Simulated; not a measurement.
Structures of YCuAs$_{2}$: which is lowest?

Plane-wave DFT with scalar-relativistic PAW potentials, cutoff 420 eV, Γ-centred meshes chosen by cell and gap, Gaussian smearing with energies taken to zero width. Every cell was relaxed (cell and atoms) in a run of its own, within the symmetry of its start. Functional: PBE.

Relaxed structures (starts from databases or built by putting these elements on another compound's sites):
A. P4/nmm, 8 atoms in the computed cell, a = 3.916 Å, c = 9.877 Å; sites (symmetry × multiplicity) Y 4mm × 2, Cu -4m2 × 2, As -4m2 × 2 + 4mm × 2; start: database
B. Cmmm, 8 atoms in the computed cell, a = 5.763 Å, b = 7.657 Å, c = 3.867 Å; sites (symmetry × multiplicity) Y mmm × 2, Cu mmm × 2, As ..2/m × 4; start: built

**Question.** Rank them by energy. Could pressure change the order?

**Answer.**
| structure | group | E − E(lowest) (meV/atom) | V (Å³/atom) | gap on mesh (eV) |
| --- | --- | --- | --- | --- |
| A | P4/nmm | 0.0 | 18.93 | 0.00 |
| B | Cmmm | 304 | 21.33 | 0.00 |

A is lowest, 304 meV/atom under B. The lowest is also the densest of these, so pressure wouldn't bring one of the others in at first order. Other structures may lie lower than all of these, and vibrations aren't counted.

Cost: of two timed runs behind this (PBE cell relaxation; inputs of 8 atoms), the shorter took 3.4 min of wall time and the longer 11 min, on one thread of Arm Neoverse V1 or Intel Xeon Platinum 8259CL (Skylake/Cascade Lake). The hosts were shared, and the program was a development build.
